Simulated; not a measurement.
Input and command of a calculation (plane waves; scalar-relativistic PAW potentials unless the input names others):

```yaml
crystal:
  lattice:
    - [0.0, 3.0933796579, 3.046978963]
    - [3.0933796579, 0.0, 3.046978963]
    - [3.0933796579, 3.0933796579, 0.0]
  atoms:
    - { symbol: In, position: [0.0, 0.0, 0.0] }
    - { symbol: As, position: [0.75, 0.75, 0.75] }
basis:
  ecutwfc: 420
kpoints:
  mp_grid: { grid: [16, 16, 16] }
hamiltonian:
  xc: pbe
scf:
  occupations: { method: gaussian, width: 5.0 }
  max_iter: 100
output:
  forces: true
  eigenvalues: true
  stress: true
```

```bash
dft run input.yaml --threads 2 --pin off --max-ram 5120MiB --backend cpu --events-out ev --progress --plain --runs-dir out
```

Abridged log:
```
Basis set: ecut = 420 eV, 1131 PW (Γ), exchange–correlation on 60×60×60 points (8 copies of the dense FFT grid, shifted against one another)
Bands: 36, of which v1, the nominal top of the filled ones, is band 14 counted from 1 (13 counted from 0)
Symmetry: 8 space group operations
k-points: 349 of 4096 (time reversal used)
SCF iter   1: F=—  HF=-10459.669954 eV  |F-HF|=—  |Δ(HF+E_count)|=         —  Δρ=1.64e-2  dr2=3.23e-1  ethr=1.77e-3  ⟨swp⟩=6.1  Hψ=56746  notcnv=0
SCF iter   2: F=—  HF=-10459.619049 eV  |F-HF|=—  |Δ(HF+E_count)|=   5.09e-2  Δρ=1.06e-2  dr2=1.39e-1  ethr=1.15e-3  ⟨swp⟩=1.0  Hψ=15356  notcnv=0
SCF iter   3: F=—  HF=-10459.594945 eV  |F-HF|=—  |Δ(HF+E_count)|=   2.41e-2  Δρ=3.34e-3  dr2=1.11e-2  ethr=4.98e-4  ⟨swp⟩=1.0  Hψ=12564  notcnv=0
SCF iter   4: F=—  HF=-10459.597348 eV  |F-HF|=—  |Δ(HF+E_count)|=   2.40e-3  Δρ=1.74e-3  dr2=3.05e-3  ethr=3.95e-5  ⟨swp⟩=2.0  Hψ=18041  notcnv=0
SCF iter   5: F=—  HF=-10459.599492 eV  |F-HF|=—  |Δ(HF+E_count)|=   2.14e-3  Δρ=7.47e-4  dr2=3.79e-4  ethr=1.09e-5  ⟨swp⟩=2.0  Hψ=18251  notcnv=0
SCF iter   6: F=—  HF=-10459.599370 eV  |F-HF|=—  |Δ(HF+E_count)|=   1.22e-4  Δρ=3.93e-4  dr2=7.26e-5  ethr=1.35e-6  ⟨swp⟩=2.0  Hψ=17788  notcnv=0
SCF iter   7: F=—  HF=-10459.599408 eV  |F-HF|=—  |Δ(HF+E_count)|=   3.81e-5  Δρ=7.51e-5  dr2=2.30e-6  ethr=2.59e-7  ⟨swp⟩=2.5  Hψ=18959  notcnv=0
SCF iter   8: F=—  HF=-10459.599409 eV  |F-HF|=—  |Δ(HF+E_count)|=   1.33e-6  Δρ=1.46e-5  dr2=1.15e-7  ethr=8.23e-9  ⟨swp⟩=2.0  Hψ=19757  notcnv=0
SCF iter   9: F=-10459.599409 eV  HF=-10459.599409 eV  |F-HF|=8.97e-9  |Δ(HF+E_count)|=   1.96e-7  Δρ=3.19e-6  dr2=1.15e-8  ethr=3.57e-10  ⟨swp⟩=6.8  Hψ=50769  notcnv=0
SCF 1 converged in 9 iterations: F = -10459.599409 eV  dr2 = 1.15e-8
SCF converged after 9 iterations
Free energy (F): -10459.599409 eV
Harris-Foulkes:  -10459.599409 eV  (|F-HF|=8.97e-9)
Internal energy: -10447.754834 eV  (E = F + TS)
E sigma→0 (E₀):  -10453.677122 eV
Entropy (-TS):   -11.844575 eV (-5922.287 meV/atom)
Fermi energy:    7.351511 eV
--- Forces (eV/Å), atoms counted from 1 ---
  atom   1  In     0.00000000     0.00000000     0.00000000
  atom   2  As     0.00000000     0.00000000     0.00000000
--- Stress (GPa, compression-positive) ---
       14.860700       0.000000       0.000000
        0.000000      14.860700       0.000000
        0.000000       0.000000      14.516972
  P = ⅓ Tr σ = 14.7461 GPa (147.461 kbar)
```

Problem. What should be changed?

Solution. The fault is a smearing of electronvolts (scf.occupations: {"method": "gaussian", "width": 0.15} → {"method": "gaussian", "width": 5.0}, the first being the value of the sound run). Setting it back cures it. The run converged all the same, with an energy at zero smearing 395 meV/atom above the reference's, pressure 14.75 GPa, largest force 0.000 eV/Å, no gap on the mesh, so convergence alone doesn't show that an input is right. A reference run from the same start on usual settings converged with pressure 0.75 GPa, largest force 0.000 eV/Å, no gap on the mesh.

Time: 25 s on 2 threads of Intel(R) Xeon(R) Platinum 8375C CPU @ 2.90GHz (Ice Lake), on a shared host, peak memory 0.94 GiB.